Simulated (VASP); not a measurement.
HgI (strained measured structure): a PBE single-point calculation in VASP

INCAR

```
ISMEAR = -1
EDIFF = 1E-7
LWAVE = .FALSE.
NSW = 0
NBANDS = 27
LREAL = .FALSE.
LASPH = .TRUE.
PREC = Accurate
ISIF = 2
NELM = 120
SIGMA = 0.02
IBRION = -1
ENCUT = 520
GGA = PE
LCHARG = .FALSE.
```

KPOINTS

```
KPOINTS created by Atomic Simulation Environment
0
Gamma
8 8 8
0 0 0
```

KPOINTS_OPT

```
special points
12
Reciprocal
0.0000000000 0.0000000000 0.0000000000 1
0.0000000000 0.0000000000 0.5000000000 1
0.2500000000 0.2500000000 0.2500000000 1
0.0000000000 0.5000000000 0.0000000000 1
0.5000000000 0.5000000000 -0.5000000000 1
0.2932809908 0.7067190092 -0.2932809908 1
-0.2932809908 0.2932809908 0.2932809908 1
-0.0865619815 0.0865619815 0.5000000000 1
0.5000000000 0.5000000000 -0.0865619815 1
0.3000000000 0.3000000000 -0.3000000000 1
0.1979170000 -0.2005210000 0.2005210000 1
0.3229170000 0.3229170000 -0.3229170000 1
```

POSCAR

```
Hg I
 1.0000000000000000
    -2.3218139576999999    2.3218139576999999    5.8763562818999997
     2.3218139576999999   -2.3218139576999999    5.8763562818999997
     2.3218139576999999    2.3218139576999999   -5.8763562818999997
 Hg  I
   2   2
Cartesian
  0.0000000000000000 -0.0000000000000000  1.3031820023229039
  0.0000000000000002 -0.0000000000000002 10.4495305614770952
  0.0000000000000000 -0.0000000000000000  4.1036674389773573
 -0.0000000000000000  0.0000000000000000  7.6490451248226421
```

VASP ran with the recommended PBE PAW datasets (38 valence electrons in the cell).

Command

```
mpirun -np 1 vasp_std
```

From OUTCAR

```
k-points           NKPTS =     59   k-points in BZ     NKDIM =     59   number of bands    NBANDS=     27

   NELECT =      38.0000    total number of electrons

   dimension x,y,z NGX =    50 NGY =   50 NGZ =   50
   dimension x,y,z NGXF=   100 NGYF=  100 NGZF=  100

  energy-cutoff  :      520.00
  volume of cell :      126.71
      direct lattice vectors                 reciprocal lattice vectors
    -2.321813958  2.321813958  5.876356282     0.000000000  0.215348865  0.085086740
     2.321813958 -2.321813958  5.876356282     0.215348865  0.000000000  0.085086740
     2.321813958  2.321813958 -5.876356282     0.215348865  0.215348865  0.000000000

 k-points in reciprocal lattice and weights: KPOINTS created by Atomic Simulation Env
   0.00000000  0.00000000  0.00000000       0.002
   0.12500000 -0.00000000  0.00000000       0.016
   0.25000000 -0.00000000  0.00000000       0.016
   0.37500000  0.00000000  0.00000000       0.016
   0.50000000 -0.00000000  0.00000000       0.008
   0.12500000  0.12500000  0.00000000       0.016
   0.25000000  0.12500000  0.00000000       0.031
   0.37500000  0.12500000  0.00000000       0.031
   ...

 E-fermi :   3.4067

 k-point     1 :       0.0000    0.0000    0.0000
  band No.  band energies     occupation
      1      -9.9671      2.00000
      2      -8.9415      2.00000
      3      -4.5711      2.00000
      4      -3.5504      2.00000
      5      -3.5504      2.00000
      6      -3.0435      2.00000
      7      -3.0331      2.00000
      8      -2.8829      2.00000
      9      -2.8210      2.00000
     10      -2.7398      2.00000
     11      -2.7398      2.00000
     12      -2.2322      2.00000
     13      -0.7952      2.00000
     14      -0.3199      2.00000
     15      -0.3100      2.00000
     16       0.9031      2.00000
     17       0.9031      2.00000
     18       1.4328      2.00000
     19       1.4328      2.00000
     20       5.4925      0.00000
     21       8.1513      0.00000
     22       8.1513      0.00000
     23       8.3299      0.00000
     24       9.4120      0.00000
     25       9.4400      0.00000
     26      11.7062      0.00000
     27      11.7062      0.00000

 k-point     2 :       0.1250   -0.0000    0.0000
  band No.  band energies     occupation
      1      -9.9173      2.00000
      2      -8.9592      2.00000
      3      -4.5533      2.00000
      4      -3.5710      2.00000
      5      -3.5577      2.00000
      6      -3.0615      2.00000
      7      -3.0392      2.00000
      8      -2.8851      2.00000
      9      -2.8751      2.00000
     10      -2.7288      2.00000
     11      -2.6942      2.00000
     12      -2.3260      2.00000
     13      -0.9626      2.00000
     14      -0.7599      2.00000
     15      -0.1644      2.00000
     16       0.9734      2.00000
     17       1.1927      2.00000
     18       1.5503      2.00000
     19       1.8872      2.00000
     20       5.3660      0.00000
     21       7.3634      0.00000
     22       7.8105      0.00000
     23       8.4865      0.00000
     24       9.5913      0.00000
     25      10.0359      0.00000
     26      11.1221      0.00000
     27      11.3030      0.00000

 k-point     3 :       0.2500   -0.0000    0.0000
  band No.  band energies     occupation
      1      -9.7805      2.00000
      2      -9.0166      2.00000
      3      -4.5079      2.00000
      4      -3.6238      2.00000
      5      -3.5746      2.00000
      6      -3.1341      2.00000
      7      -3.0434      2.00000
      8      -2.9430      2.00000
      9      -2.8876      2.00000
     10      -2.7052      2.00000
     11      -2.6394      2.00000
     12      -2.5063      2.00000
     13      -1.5331      2.00000
     14      -1.1874      2.00000
     15       0.3000      2.00000
     16       1.1879      2.00000
     17       1.6807      2.00000
     18       1.7989      2.00000
     19       2.5890      2.00000
     20       5.0894      0.00000
     21       6.3834      0.00000
     22       7.2234      0.00000
     23       8.6484      0.00000
     24       9.5218      0.00000
     25       9.9492      0.00000
     26      10.5395      0.00000
     27      11.0883      0.00000

 k-point     4 :       0.3750    0.0000    0.0000
  band No.  band energies     occupation
      1      -9.5983      2.00000
      2      -9.1172      2.00000
      3      -4.4587      2.00000
      4      -3.6811      2.00000
      5      -3.5904      2.00000
      6      -3.2080      2.00000
      7      -3.0803      2.00000
      8      -2.9872      2.00000
      9      -2.8910      2.00000
     10      -2.6943      2.00000
     11      -2.6391      2.00000
     12      -2.6028      2.00000
     13      -1.9536      2.00000
     14      -1.4787      2.00000
     15       0.9680      2.00000
     16       1.4996      2.00000
     17       1.9576      2.00000
     18       1.9643      2.00000
     19       2.8802      2.00000
     20       5.0288      0.00000
     21       5.8381      0.00000
     22       6.8885      0.00000
     23       7.9577      0.00000
     24       8.8684      0.00000
     25       9.1395      0.00000
     26      11.2079      0.00000
     27      11.6089      0.00000

 k-point     5 :       0.5000   -0.0000    0.0000
  band No.  band energies     occupation
      1      -9.4819      2.00000
      2      -9.1992      2.00000
      3      -4.4368      2.00000
      4      -3.7062      2.00000
      5      -3.5965      2.00000
      6      -3.2382      2.00000
      7      -3.1088      2.00000
      8      -3.0025      2.00000
      9      -2.9007      2.00000
     10      -2.7084      2.00000
     11      -2.6644      2.00000
     12      -2.5899      2.00000
     13      -2.0856      2.00000
     14      -1.5814      2.00000
     15       1.5711      2.00000
     16       1.7204      2.00000
     17       1.7257      2.00000
     18       1.9296      2.00000
     19       2.8987      2.00000
     20       5.0184      0.00000
     21       5.9266      0.00000
     22       6.8542      0.00000
     23       7.3415      0.00000
     24       8.3786      0.00000
     25       8.9677      0.00000
     26      11.6296      0.00000
     27      11.9394      0.00000

 k-point     6 :       0.1250    0.1250    0.0000
  band No.  band energies     occupation
      1      -9.8542      2.00000
      2      -8.9965      2.00000
      3      -4.5152      2.00000
      4      -3.5965      2.00000
      5      -3.5722      2.00000
      6      -3.0912      2.00000
      7      -3.0373      2.00000
      8      -2.8978      2.00000
      9      -2.8738      2.00000
     10      -2.7103      2.00000
     11      -2.6620      2.00000
     12      -2.4777      2.00000
     13      -1.2662      2.00000
     14      -0.8466      2.00000
     15       0.3306      2.00000
     16       0.6208      2.00000
     17       1.4322      2.00000
     18       1.6130      2.00000
     19       2.3246      2.00000
     20       5.0595      0.00000
     21       6.9767      0.00000
     22       7.8341      0.00000
     23       8.6673      0.00000
     24       9.5503      0.00000
     25       9.9022      0.00000
     26      10.5422      0.00000
     27      11.6836      0.00000

 k-point     7 :       0.2500    0.1250    0.0000
  band No.  band energies     occupation
      1      -9.7134      2.00000
      2      -9.0652      2.00000
      3      -4.4686      2.00000
      4      -3.6438      2.00000
      5      -3.5940      2.00000
      6      -3.1557      2.00000
      7      -3.0355      2.00000
      8      -2.9396      2.00000
      9      -2.8572      2.00000
     10      -2.6902      2.00000
     11      -2.6249      2.00000
     12      -2.6208      2.00000
     13      -1.6446      2.00000
     14      -1.1114      2.00000
     15       0.5316      2.00000
     16       0.9179      2.00000
     17       1.5759      2.00000
     18       2.0218      2.00000
     19       2.5851      2.00000
     20       4.8220      0.00000
     21       6.5185      0.00000
     22       7.5731      0.00000
     23       8.4012      0.00000
     24       9.2370      0.00000
     25       9.4688      0.00000
     26      11.0316      0.00000
     27      11.4454      0.00000

 ...

  Total        3.4124624      3.4124624      4.1486022      0.0000000     -0.0000000      0.0000000
  in kB       43.1474872     43.1474872     52.4553064      0.0000000     -0.0000000      0.0000000
  external PRESSURE =      46.2500936 kB  Pullay stress =       0.0000000 kB

 POSITION                                       TOTAL-FORCE (eV/Angst)
 -----------------------------------------------------------------------------------
      0.00000      0.00000      1.30318        -0.000000     -0.000000      0.250377
      0.00000      0.00000     10.44953        -0.000000     -0.000000     -0.250377
      0.00000      0.00000      4.10367         0.000000      0.000000      0.148565
      0.00000      0.00000      7.64905         0.000000      0.000000     -0.148565
 -----------------------------------------------------------------------------------
    total drift:                               -0.000000      0.000000     -0.000000

  FREE ENERGIE OF THE ION-ELECTRON SYSTEM (eV)
  ---------------------------------------------------
  free  energy   TOTEN  =        -4.0884511037 eV

  energy  without entropy=       -4.0884511037  energy(sigma->0) =       -4.08845110
```

| Quantity | Value |
| --- | --- |
| gap between bands v and c | 0.79 eV |
| least direct gap | 1.66 eV |
| pressure | 4.6 GPa |
| largest force | 0.25 eV/Å |

Band v is the last that the valence electrons fill when counted band by band, and c is the next.

The run took about 6.3 min on one core of a shared host (Intel Xeon Platinum 8488C) and held 0.56 GiB at most.
